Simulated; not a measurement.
LaB₂Rh₃: reading a single point

```xyz
6
Lattice="5.5258 0.0000 0.0000 -2.7629 4.7854 0.0000 0.0000 0.0000 3.1655" Properties=species:S:1:pos:R:3 pbc="T T T"
Rh    2.7629    0.0000    1.5827
Rh    1.3814    2.3927    1.5827
Rh   -1.3814    2.3927    1.5827
La    0.0000    0.0000    0.0000
B    -0.0003    3.1905    0.0000
B     2.7626    1.5950    0.0000
```

Level: PBE, no spin polarisation; 420 eV; 7×7×11 Γ-centred mesh; fermi-dirac occupations (width 0.1 eV); the program, fixed geometry.

Q: Which element gives electrons and which takes them?

A: Bader charges in e: La +1.43, B -0.14, Rh -0.38. In the mean La gives up most and Rh takes most.

Q: What is the formation energy?

A: -0.66 eV an atom against the elements' usual phases (free molecules for gases, crystals otherwise, with no correction for O₂ or N₂), so it is bound against them; other compounds may still compete. Relaxing would lower it.

Q: What do density and ELF say about some of the short contacts?

A: Rh–B at 2.25 Å: least valence density 0.51 e/Å³ and ELF 0.49 there. La–La at 3.17 Å: least valence density 0.13 e/Å³ and ELF 0.04 there. La–Rh at 3.18 Å: least valence density 0.18 e/Å³ and ELF 0.16 there. These are pseudo-fields; inside the PAW spheres they differ from the all-electron ones.

Q: Is there a gap?

A: It is a metal, with about 3.1 states/eV a cell as the mean within 0.25 eV of the Fermi level, mostly Rh d (49 %), B p (23 %) and La d (13 %).

Origin: a database entry at a rescaled volume. Caveats: many states at the Fermi level without spin polarisation, so a magnetic state may lie lower; f levels without a U or exact exchange are poorly placed.

Run time: the run behind this (6 atoms in its input) needed 33 s (wall time) on one thread of Intel Xeon 6975P-C (Granite Rapids). Command: `dft run input.yaml --threads 1 --pin off --max-ram 2560MiB --backend cpu --events-out ev --progress --plain --runs-dir out`. The host was shared with other jobs. The program was a development build.
